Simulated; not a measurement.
Li3Au: 30 steps of 1.5 fs from 1200 K

The calculation used DFT, r2SCAN, all-electron LAPW, scalar-relativistic.

Command: `dft run input.yaml --threads 2 --pin off --max-ram 6144MiB --backend cpu --events-out ev --progress --plain --runs-dir out` The run took 13 min on 2 threads of Arm Neoverse V1, on a shared host, peak memory 0.5 GiB.

```yaml
crystal:
  lattice:
    - [0.0, 3.151, 3.151]
    - [3.151, 0.0, 3.151]
    - [3.151, 3.151, 0.0]
  atoms:
    - { symbol: Li, position: [0.25, 0.25, 0.25] }
    - { symbol: Li, position: [0.75, 0.75, 0.75] }
    - { symbol: Li, position: [0.5, 0.5, 0.5] }
    - { symbol: Au, position: [0.0, 0.0, 0.0] }
kpoints:
  mp_grid: { grid: [5, 5, 5] }
scf:
  occupations: { method: fermi_dirac, width: 0.08 }
hamiltonian:
  xc: r2scan
  pseudopotentials: { kind: all_electron, lapw: { basis_error: 0.001 } }
output:
  forces: true
  stress: true
md:
  timestep: 1.5
  n_steps: 30
  ensemble: nvt_langevin
  temperature: 1200
  initial_velocities: maxwell_boltzmann
  seed: 995857
```

Spin–orbit coupling is left out, though it moves levels of the heavy atoms by tenths of an eV or more.

The geometry is COD entry 1510223, unchecked; take it as a test cell.

Each frame lists Cartesian positions (Å) and forces (eV/Å). Free energies count from the first step, -517902.2885 eV.

Step 0 (t = 0.0 fs): E = 0.0 meV, T = 900 K

```
Li    1.5755    1.5755    1.5755     0.000   0.000   0.000
Li    4.7265    4.7265    4.7265     0.000   0.000   0.000
Li    3.1510    3.1510    3.1510     0.000   0.000   0.000
Au    0.0000    0.0000    0.0000     0.000   0.000   0.000
```

Step 1 (t = 1.5 fs): E = +4.0 meV, T = 836 K

```
Li    1.5706    1.5515    1.6173     0.001   0.077  -0.117
Li    4.7111    4.7379    4.7284     0.037  -0.041   0.018
Li    3.1481    3.1555    3.1490    -0.018  -0.021   0.048
Au    0.0004    0.0002   -0.0012    -0.020  -0.015   0.051
```

Step 2 (t = 3.0 fs): E = +16.6 meV, T = 1057 K

```
Li    1.5634    1.5252    1.6606     0.008   0.160  -0.237
Li    4.6997    4.7528    4.7323     0.062  -0.097   0.031
Li    3.1462    3.1570    3.1460    -0.041  -0.036   0.102
Au    0.0002    0.0001   -0.0024    -0.029  -0.027   0.105
```

Step 3 (t = 4.5 fs): E = +37.7 meV, T = 972 K

```
Li    1.5547    1.4974    1.7054     0.019   0.244  -0.358
Li    4.6928    4.7654    4.7411     0.073  -0.149   0.032
Li    3.1429    3.1564    3.1441    -0.065  -0.052   0.161
Au    0.0006   -0.0002   -0.0041    -0.027  -0.042   0.166
```

Step 4 (t = 6.0 fs): E = +65.0 meV, T = 940 K

```
Li    1.5442    1.4723    1.7484     0.035   0.321  -0.471
Li    4.6886    4.7747    4.7554     0.076  -0.188   0.016
Li    3.1397    3.1577    3.1428    -0.094  -0.075   0.223
Au    0.0010   -0.0007   -0.0064    -0.017  -0.057   0.232
```

Step 5 (t = 7.5 fs): E = +94.0 meV, T = 587 K

```
Li    1.5363    1.4524    1.7843     0.049   0.390  -0.562
Li    4.6836    4.7856    4.7708     0.085  -0.227  -0.004
Li    3.1409    3.1608    3.1453    -0.131  -0.095   0.274
Au    0.0010   -0.0011   -0.0092    -0.003  -0.067   0.292
```

Step 6 (t = 9.0 fs): E = +121.3 meV, T = 437 K

```
Li    1.5302    1.4366    1.8125     0.059   0.448  -0.632
Li    4.6793    4.7983    4.7827     0.096  -0.272  -0.018
Li    3.1450    3.1604    3.1498    -0.166  -0.104   0.312
Au    0.0015   -0.0010   -0.0116     0.012  -0.072   0.339
```

Step 7 (t = 10.5 fs): E = +153.5 meV, T = 518 K

```
Li    1.5240    1.4208    1.8407     0.069   0.505  -0.708
Li    4.6778    4.8106    4.7929     0.101  -0.320  -0.034
Li    3.1491    3.1560    3.1486    -0.203  -0.108   0.358
Au    0.0022   -0.0002   -0.0136     0.032  -0.078   0.384
```

Step 8 (t = 12.0 fs): E = +188.4 meV, T = 382 K

```
Li    1.5217    1.4079    1.8695     0.065   0.556  -0.786
Li    4.6761    4.8215    4.8027     0.110  -0.364  -0.050
Li    3.1524    3.1498    3.1458    -0.234  -0.106   0.405
Au    0.0029    0.0009   -0.0155     0.059  -0.086   0.431
```

Step 9 (t = 13.5 fs): E = +218.2 meV, T = 388 K

```
Li    1.5203    1.3994    1.8946     0.055   0.589  -0.847
Li    4.6773    4.8341    4.8125     0.110  -0.414  -0.063
Li    3.1545    3.1394    3.1485    -0.252  -0.089   0.436
Au    0.0036    0.0020   -0.0170     0.087  -0.086   0.474
```

Step 10 (t = 15.0 fs): E = +243.2 meV, T = 451 K

```
Li    1.5167    1.3919    1.9150     0.044   0.609  -0.885
Li    4.6834    4.8498    4.8214     0.091  -0.480  -0.073
Li    3.1548    3.1212    3.1568    -0.253  -0.054   0.450
Au    0.0042    0.0031   -0.0182     0.117  -0.076   0.509
```

Step 11 (t = 16.5 fs): E = +261.2 meV, T = 392 K

```
Li    1.5132    1.3859    1.9284     0.030   0.619  -0.901
Li    4.6932    4.8668    4.8284     0.058  -0.551  -0.078
Li    3.1520    3.1010    3.1694    -0.235  -0.010   0.443
Au    0.0047    0.0038   -0.0196     0.148  -0.058   0.536
```

Step 12 (t = 18.0 fs): E = +273.7 meV, T = 448 K

```
Li    1.5133    1.3851    1.9360     0.011   0.611  -0.898
Li    4.7066    4.8851    4.8360     0.010  -0.624  -0.087
Li    3.1476    3.0819    3.1831    -0.200   0.043   0.424
Au    0.0057    0.0037   -0.0214     0.179  -0.030   0.561
```

Step 13 (t = 19.5 fs): E = +284.7 meV, T = 386 K

```
Li    1.5147    1.3883    1.9387    -0.004   0.590  -0.886
Li    4.7214    4.9039    4.8419    -0.042  -0.698  -0.097
Li    3.1453    3.0620    3.1942    -0.162   0.102   0.400
Au    0.0069    0.0034   -0.0235     0.207   0.006   0.583
```

Step 14 (t = 21.0 fs): E = +288.9 meV, T = 366 K

```
Li    1.5131    1.3950    1.9364    -0.001   0.552  -0.863
Li    4.7326    4.9188    4.8419    -0.085  -0.756  -0.091
Li    3.1454    3.0427    3.2075    -0.127   0.158   0.365
Au    0.0083    0.0030   -0.0258     0.213   0.046   0.589
```

Step 15 (t = 22.5 fs):

```
Li    1.5110    1.4036    1.9305
Li    4.7395    4.9286    4.8396
Li    3.1462    3.0264    3.2239
Au    0.0100    0.0023   -0.0277
```

Step 16 (t = 24.0 fs): E = +276.7 meV, T = 403 K

```
Li    1.5087    1.4102    1.9187     0.028   0.464  -0.783
Li    4.7477    4.9327    4.8370    -0.153  -0.816  -0.061
Li    3.1494    3.0132    3.2399    -0.066   0.243   0.270
Au    0.0122    0.0019   -0.0300     0.191   0.108   0.574
```

Step 17 (t = 25.5 fs): E = +262.7 meV, T = 409 K

```
Li    1.5057    1.4166    1.9019     0.058   0.427  -0.723
Li    4.7557    4.9330    4.8340    -0.186  -0.823  -0.051
Li    3.1553    3.0045    3.2574    -0.047   0.268   0.215
Au    0.0144    0.0017   -0.0333     0.175   0.128   0.559
```

Step 18 (t = 27.0 fs): E = +243.6 meV, T = 405 K

```
Li    1.5050    1.4248    1.8822     0.086   0.390  -0.657
Li    4.7609    4.9299    4.8311    -0.208  -0.815  -0.043
Li    3.1637    3.0016    3.2756    -0.036   0.283   0.159
Au    0.0155    0.0012   -0.0368     0.158   0.142   0.540
```

Step 19 (t = 28.5 fs): E = +221.7 meV, T = 546 K

```
Li    1.5065    1.4372    1.8613     0.113   0.344  -0.587
Li    4.7650    4.9245    4.8297    -0.227  -0.794  -0.039
Li    3.1719    3.0036    3.2945    -0.027   0.294   0.102
Au    0.0162    0.0003   -0.0406     0.140   0.156   0.525
```

Step 20 (t = 30.0 fs): E = +200.3 meV, T = 611 K

```
Li    1.5088    1.4542    1.8395     0.142   0.286  -0.516
Li    4.7684    4.9193    4.8286    -0.242  -0.767  -0.037
Li    3.1796    3.0087    3.3137    -0.021   0.305   0.042
Au    0.0170   -0.0009   -0.0449     0.120   0.176   0.511
```

Step 21 (t = 31.5 fs): E = +180.1 meV, T = 602 K

```
Li    1.5098    1.4736    1.8166     0.178   0.221  -0.444
Li    4.7717    4.9126    4.8267    -0.253  -0.731  -0.036
Li    3.1874    3.0158    3.3299    -0.021   0.314  -0.015
Au    0.0181   -0.0020   -0.0494     0.097   0.196   0.496
```

Step 22 (t = 33.0 fs): E = +162.0 meV, T = 627 K

```
Li    1.5093    1.4914    1.7927     0.216   0.162  -0.371
Li    4.7765    4.9036    4.8261    -0.266  -0.690  -0.041
Li    3.1944    3.0250    3.3441    -0.026   0.316  -0.070
Au    0.0194   -0.0028   -0.0539     0.076   0.212   0.482
```

Step 23 (t = 34.5 fs): E = +146.1 meV, T = 671 K

```
Li    1.5080    1.5078    1.7664     0.255   0.105  -0.292
Li    4.7801    4.8931    4.8254    -0.270  -0.644  -0.046
Li    3.2019    3.0347    3.3580    -0.038   0.316  -0.127
Au    0.0212   -0.0038   -0.0583     0.053   0.223   0.465
```

Step 24 (t = 36.0 fs): E = +130.0 meV, T = 754 K

```
Li    1.5065    1.5257    1.7381     0.295   0.043  -0.209
Li    4.7819    4.8783    4.8226    -0.262  -0.581  -0.047
Li    3.2103    3.0460    3.3704    -0.058   0.311  -0.184
Au    0.0233   -0.0049   -0.0621     0.025   0.227   0.440
```

Step 25 (t = 37.5 fs): E = +115.6 meV, T = 780 K

```
Li    1.5070    1.5449    1.7076     0.327  -0.019  -0.125
Li    4.7853    4.8600    4.8169    -0.252  -0.505  -0.040
Li    3.2179    3.0598    3.3817    -0.077   0.301  -0.245
Au    0.0249   -0.0056   -0.0656     0.002   0.223   0.410
```

Step 26 (t = 39.0 fs): E = +105.7 meV, T = 880 K

```
Li    1.5119    1.5625    1.6754     0.344  -0.070  -0.042
Li    4.7908    4.8428    4.8073    -0.243  -0.433  -0.026
Li    3.2256    3.0746    3.3917    -0.091   0.289  -0.309
Au    0.0262   -0.0061   -0.0695    -0.009   0.213   0.376
```

Step 27 (t = 40.5 fs): E = +97.0 meV, T = 967 K

```
Li    1.5219    1.5792    1.6431     0.340  -0.109   0.035
Li    4.7947    4.8249    4.7948    -0.221  -0.353  -0.008
Li    3.2333    3.0921    3.3979    -0.105   0.266  -0.365
Au    0.0273   -0.0062   -0.0741    -0.014   0.197   0.338
```

Step 28 (t = 42.0 fs): E = +89.8 meV, T = 1025 K

```
Li    1.5354    1.5962    1.6126     0.320  -0.146   0.102
Li    4.7967    4.8037    4.7799    -0.185  -0.260   0.016
Li    3.2405    3.1112    3.4022    -0.120   0.232  -0.416
Au    0.0285   -0.0058   -0.0790    -0.015   0.174   0.298
```

Step 29 (t = 43.5 fs): E = +86.2 meV, T = 872 K

```
Li    1.5485    1.6105    1.5836     0.297  -0.175   0.162
Li    4.8002    4.7809    4.7644    -0.149  -0.163   0.041
Li    3.2467    3.1309    3.4029    -0.135   0.190  -0.458
Au    0.0300   -0.0048   -0.0833    -0.013   0.148   0.255
```

Step 30 (t = 45.0 fs): E = +86.7 meV, T = 999 K

```
Li    1.5598    1.6211    1.5543     0.271  -0.193   0.222
Li    4.8067    4.7551    4.7504    -0.120  -0.061   0.062
Li    3.2511    3.1524    3.4021    -0.145   0.137  -0.495
Au    0.0319   -0.0037   -0.0870    -0.006   0.117   0.212
```

**Question.** Give the energy and forces of step 15.

**Answer.** E = +285.8 meV, T = 266 K
```
Li    1.5110    1.4036    1.9305     0.009   0.505  -0.830
Li    4.7395    4.9286    4.8396    -0.118  -0.794  -0.074
Li    3.1462    3.0264    3.2239    -0.093   0.207   0.320
Au    0.0100    0.0023   -0.0277     0.203   0.082   0.585
```

**Question.** What is the mean temperature over the last 16 frames?

**Answer.** 676 K; so short a run of so small a cell isn't equilibrated.
